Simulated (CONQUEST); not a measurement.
## TiTe under changes of volume

One of the cells (20.463 Å³/atom); the others are scaled copies at fixed shape and fractional positions:

```
CELL_PARAMETERS angstrom
3.84200 0.00000 0.00000
0.00000 6.40300 0.00000
0.00000 0.00000 6.65454
ATOMIC_POSITIONS crystal
Te 0.00000 0.75000 0.33333
Te 0.50000 0.75000 0.83333
Te 0.00000 0.25000 0.66667
Te 0.50000 0.25000 0.16667
Ti 0.00000 0.50000 0.00000
Ti 0.50000 0.50000 0.50000
Ti 0.00000 0.00000 0.00000
Ti 0.50000 0.00000 0.50000
```

| Quantity | Value |
| --- | --- |
| Program | CONQUEST 1.3 |
| Functional | PBE |
| Potentials or basis | PseudoDojo NC PBE, DZP, grid of 48 × 72 × 72 points |
| k mesh | 7 × 4 × 4 |
| Occupations | fermi-dirac, width 0.05 eV |
| Spin | no spin polarisation |

| volume (Å³/atom) | energy over the lowest point (meV/atom) | pressure (GPa) | largest force (eV/Å) |
| --- | --- | --- | --- |
| 19.235 | ? | ? | ? |
| 19.644 | 120.75 | 16.4 | 0.000 |
| 20.054 | 82.84 | 13.4 | 0.005 |
| 20.463 | 52.55 | 10.5 | 0.002 |
| 20.872 | 29.29 | 8.1 | 0.002 |
| 21.281 | 11.78 | 5.7 | 0.004 |
| 21.691 | 0.00 | 3.6 | 0.000 |

Problem. What does the run at 19.235 Å³/atom give?

Solution. Energy over the lowest point 166.76 meV/atom; pressure 19.9 GPa; largest force 0.003 eV/Å.

Worked out: A Birch-Murnaghan fit of order 3 (a polynomial in V^(-2/3)) to the other rows has no minimum within the range. It gives 167.06 meV/atom at 19.235 Å³/atom, against the run's 166.76, and -dE/dV = 19.9 GPa, against 19.9.

Energies are extrapolated to zero smearing.

Caveats: the basis of atomic orbitals isn't converged, which shifts pressures, moduli and gaps.

Cost: 7 timed runs behind this (PBE equation of state) took 2 to 3.1 min of wall time each (median 2.4 min), on one thread of Intel Xeon 6975P-C (Granite Rapids). Launch command: `OMP_NUM_THREADS=1 Conquest`. The hosts were shared, so the times are rough.
